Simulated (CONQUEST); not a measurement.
BaPPt:

```xyz
12
Lattice="6.5872 0.0000 0.0000 0.0000 6.5872 0.0000 0.0000 0.0000 6.5872" Properties=species:S:1:pos:R:3 pbc="T T T"
Pt    0.9919    4.2855    4.2855
Pt    5.5953    5.5953    0.9919
Pt    2.3017    0.9919    2.3017
Pt    4.2855    2.3017    5.5953
Ba    2.3783    4.2089    0.9153
Ba    0.9153    0.9153    5.6719
Ba    4.2089    5.6719    4.2089
Ba    5.6719    2.3783    2.3783
P     2.7361    2.7361    3.8511
P     3.8511    0.5575    0.5575
P     6.0297    3.8511    6.0297
P     0.5575    6.0297    2.7361
```

The cell comes from a database or a generator and needn't be the stable form of this composition.

| Item | Value |
| --- | --- |
| Program | CONQUEST 1.3 |
| Task | single point |
| Functional | PBE |
| Potentials or basis | PseudoDojo NC PBE, DZP, grid cutoff 120 Ha |
| k mesh | 4 × 4 × 4 |
| Occupations | fermi-dirac, width 0.05 eV |
| Spin | no spin polarisation |

On this cell: pressure 2.6 GPa; largest force 0.145 eV/Å; band gap on the k mesh none (metal or under the smearing width).

The same run follows on a disturbed copy (atoms moved at random, drawn with an rms of 0.05 Å):

```
Pt Ba P
1.0
     6.58717    0.00000    0.00000
     0.00000    6.58717    0.00000
     0.00000    0.00000    6.58717
Pt Ba P
4 4 4
Direct
  0.15266 0.65360 0.65104
  0.84522 0.84689 0.14929
  0.34814 0.15510 0.35024
  0.65609 0.34893 0.85673
  0.35655 0.63596 0.13498
  0.14591 0.13731 0.85969
  0.63762 0.87347 0.64062
  0.86466 0.35608 0.35699
  0.41590 0.41690 0.58845
  0.58737 0.08711 0.08434
  0.91183 0.58462 0.91491
  0.07769 0.91312 0.41381
```

**Question.** What changes?

**Answer.** The energy (extrapolated to zero smearing) moves by +6.8 meV/atom; pressure 2.7 GPa; largest force 0.668 eV/Å; band gap on the k mesh none (metal or under the smearing width).

Forces in eV/Å, atoms in the order of the input:
```
Pt  -0.179 -0.108  0.088
Pt   0.008 -0.004  0.006
Pt  -0.104 -0.234 -0.112
Pt  -0.297  0.073 -0.594
Ba   0.137  0.121  0.170
Ba  -0.231 -0.027  0.061
Ba   0.035 -0.367 -0.118
Ba  -0.082  0.283  0.252
P    0.319  0.134 -0.040
P   -0.386 -0.306  0.246
P    0.440  0.143 -0.080
P    0.313  0.304  0.104
```

Stress tensor (GPa, compression positive):
```
2.55 0.14 0.17
0.14 2.85 0.00
0.17 0.00 2.73
```

Caveats: the basis of atomic orbitals isn't converged, which shifts pressures, moduli and gaps.

Run times: of two timed runs behind this (PBE single point), the shorter took 3.5 min of wall time and the longer 4.5 min, on one thread of AMD EPYC 9B14 (Zen 4). Launch command: `OMP_NUM_THREADS=1 Conquest`. The hosts were shared, so the times are rough.
